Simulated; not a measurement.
**HgTe: equation of state with PBEsol**

HgTe:

```
Hg Te
1.0
    -3.04560    3.04560    1.55941
     3.04560   -3.04560    1.55941
     3.04560    3.04560   -1.55941
Hg Te
1 1
Direct
  0.75000 0.25000 0.50000
  0.00000 0.00000 0.00000
```

Measurements of this composition are mostly on another form, of space group No. 216.

```yaml
Program: an electronic-structure code
Task: equation of state
Functional: PBEsol
Potentials_or_basis: built-in PAW
Cutoff: 420 eV
Density_cutoff: 1680 eV
k_mesh: 10 × 10 × 10
Occupations: fermi-dirac, width 0.05 eV
Spin: no spin polarisation
```

```yaml
Equilibrium_volume: "26.83 Å³/atom (rough: see the caveat)"
Bulk_modulus_at_fixed_shape_and_positions: 54 GPa (rough)
```

Energy against volume, from the lowest point:
| volume (Å³/atom) | energy (meV/atom) |
| --- | --- |
| 27.193 | 0.00 |
| 27.772 | 4.36 |
| 28.351 | 12.08 |
| 28.929 | 22.73 |
| 29.508 | 35.94 |
| 30.086 | 51.37 |
| 30.665 | 68.72 |

All runs of the series together: 53 s on 2 threads of Arm Neoverse V1 (shared host).

Caveat: the minimum lies near or beyond the end of the volumes run; the cell was scaled at fixed shape and fractional positions, which overstates the stiffness of a crystal with free parameters, most of all of layers and chains. Spin-orbit coupling is left out, which matters for the levels of Hg, Te.
